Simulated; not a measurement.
One structure type (Fm-3m), one member withheld

Method: DFT, PBE, all-electron LAPW, scalar-relativistic.

All cells have space group Fm-3m and are held fixed (conventional cell and sites). Prototypes and MP cells are computed structures that needn't be known or stable phases of these compounds. Gaps are the smallest over the k mesh and a high-symmetry path; Bader charges come from PAW runs of the same cells. Open d or f shells run without spin or U come out metallic where the real compound may not be. Semilocal functionals give too small gaps and can close them; gaps under 0.4 eV may also close off the mesh.

Spin–orbit coupling is left out, though it moves levels of the heavy atoms by tenths of an eV or more.

Au2S: a = 6.22 Å, b = 6.22 Å, c = 6.22 Å; S 4a (0.000 0.000 0.000), Au 8c (0.250 0.750 0.750); 13×13×13 mesh, smearing 0.05 eV, fluorite type, relaxed by us
Ag2S: a = 6.24 Å, b = 6.24 Å, c = 6.24 Å; S 4a (0.000 0.000 0.000), Ag 8c (0.250 0.750 0.750); 11×11×11 mesh, smearing 0.05 eV, fluorite type, relaxed by us
TiS2: a = 5.99 Å, b = 5.99 Å, c = 5.99 Å; Ti 4a (0.000 0.000 0.000), S 8c (0.250 0.750 0.750); 10×10×10 mesh, smearing 0.05 eV, fluorite type, relaxed by us
WS2: a = 5.87 Å, b = 5.87 Å, c = 5.87 Å; W 4a (0.000 0.000 0.000), S 8c (0.250 0.750 0.750); 11×11×11 mesh, smearing 0.08 eV, fluorite type, relaxed by us
HfS2: a = 6.23 Å, b = 6.23 Å, c = 6.23 Å; Hf 4a (0.000 0.000 0.000), S 8c (0.250 0.750 0.750); 12×12×12 mesh, smearing 0.05 eV, fluorite type, relaxed by us
Li2S: a = 5.71 Å, b = 5.71 Å, c = 5.71 Å; Li 8c (0.250 0.750 0.750), S 4a (0.000 0.000 0.000); 7×7×7 mesh, smearing 0.02 eV, COD 1010874, reported

```csv
compound,P (GPa),gap (eV),Bader charges (e)
Au2S,0.0,none,"S -0.28, Au +0.14"
Ag2S,0.0,none,"S -0.69, Ag +0.34"
TiS2,0.0,none,"Ti +1.72, S -0.86"
WS2,0.1,none,"W +1.46, S -0.73"
HfS2,0.0,none,"Hf +2.18, S -1.09"
```

Q: Predict the row of Li2S (no spin polarisation).

A: P (GPa): -0.1, gap (eV): 3.39, Bader charges (e): Li +0.86, S -1.73.

Time and hardware: 12 timed runs behind this (inputs of 3 atoms) took 3.5 to 91 s of wall time each (median 20 s), on one thread of Intel Xeon 6975P-C (Granite Rapids) or Intel Xeon Platinum 8488C (Sapphire Rapids), where recorded. Some hosts were shared, and the program was a development build.
